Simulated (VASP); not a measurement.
Set up this calculation in VASP 6.6.1, as the native input.

| Quantity | Value |
| --- | --- |
| Task | single point |
| Functional | PBEsol |
| Potentials or basis | VASP PAW PBE potentials, release 64 (Rh_pv, Nb_sv) |
| Cutoff | 520 eV |
| k mesh | 9 × 9 × 7 |
| Occupations | fermi-dirac, width 0.05 eV |
| Spin | no spin polarisation |
| Ladder | free |
| Further INCAR settings | ALGO = Normal; EDIFF = 1e-07; NBANDS = 21 |

The structure of NbRh lies in POSCAR:

```
NbRh
1.0
    2.8420000000      0.0000000000      0.0000000000
    0.0000000000      2.8420000000      0.0000000000
    0.0000000000      0.0000000000      3.8090000000
Rh Nb
1 1
Direct
    0.4979650000      0.4939990000      0.5000780000
   -0.0011390000      0.0143270000     -0.0172680000
```

The cell isn't the ideal one: atoms moved at random, drawn with an rms of 0.05 Å.

One way to write it, as run:

INCAR

```
PREC = Accurate
ENCUT = 520
EDIFF = 1E-7
ISMEAR = -1
SIGMA = 0.05
LREAL = F
LASPH = T
NELM = 100
ALGO = Normal
ISIF = 2
LWAVE = F
LCHARG = T
GGA = PS
LELF = T
LVHAR = T
NBANDS = 21
```

KPOINTS

```
Automatic mesh
0
Gamma
  9 9 7
```

Potentials or basis: VASP PAW PBE potentials, release 64 (Rh_pv, Nb_sv).

Run with:

```console
$ cat potpaw_PBE.64/Rh_pv/POTCAR potpaw_PBE.64/Nb_sv/POTCAR > POTCAR
$ mpirun -np 1 vasp_std > vasp.out
```

Results of the run:

```json
{
 "Pressure": "-0.6 GPa",
 "Largest force": "0.602 eV/Å",
 "Band gap on the k mesh": "none (metal or under the smearing width)"
}
```

Caveat: the PAW data sets were made with another functional, which shifts forces and pressure a little.

It took 2.7 min on 1 thread of AMD EPYC 7R13 Processor (Zen 3) (shared host), peak memory 0.26 GiB.
